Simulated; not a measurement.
The system is CuCl2.

```
Cu Cl
1.0
    -2.25486    2.25486    6.85990
     2.25486   -2.25486    6.85990
     2.25486    2.25486   -6.85990
Cu Cl
1 2
Direct
  0.00000 0.00000 0.00000
  0.00000 0.50000 0.50000
  0.50000 0.00000 0.50000
```

Measurements of this composition are mostly on another form, of space group No. 12.

Base run:

| Item | Value |
| --- | --- |
| Program | unnamed code |
| Functional | r2SCAN |
| Potentials or basis | built-in PAW |
| Cutoff | 500 eV (not typed: the program's choice for these potentials) |
| k mesh | 8 × 8 × 8 |
| Occupations | fermi-dirac, width 0.05 eV |
| Spin | no spin polarisation |

Its results: band gap on the k mesh none (metal or under the smearing width); pressure -0.3 GPa.

The run is repeated on the same cell with these changes: functional from r2SCAN to PBE; cutoff from 500 eV (not typed: the program's choice for these potentials) to 420 eV (not typed: the program's choice for these potentials). What comes out?

Band gap on the k mesh none (metal or under the smearing width); pressure 0.3 GPa.

Caveats: an odd number of electrons without spin polarisation forces a metal; a magnetic or distorted state may lie lower; the run has no spin polarisation; semilocal functionals often make such compounds metallic where correlation or magnetic order opens a gap, which also shifts bond lengths; the PAW data sets come from PBE, with cores solved anew for the run's functional, which leaves a small shift of forces and pressure (some runs).

Wall-clock times with 3 atoms in the input: PBE band structure, 11 s; r2SCAN band structure, 24 s. They ran on 2 threads of Arm Neoverse V2. Launch command: `dft run input.yaml --threads 2 --pin off --max-ram 5632MiB --backend cpu --events-out ev --progress --plain --runs-dir out`. This isn't a like-for-like benchmark. The hosts were shared, and the program was a development build.
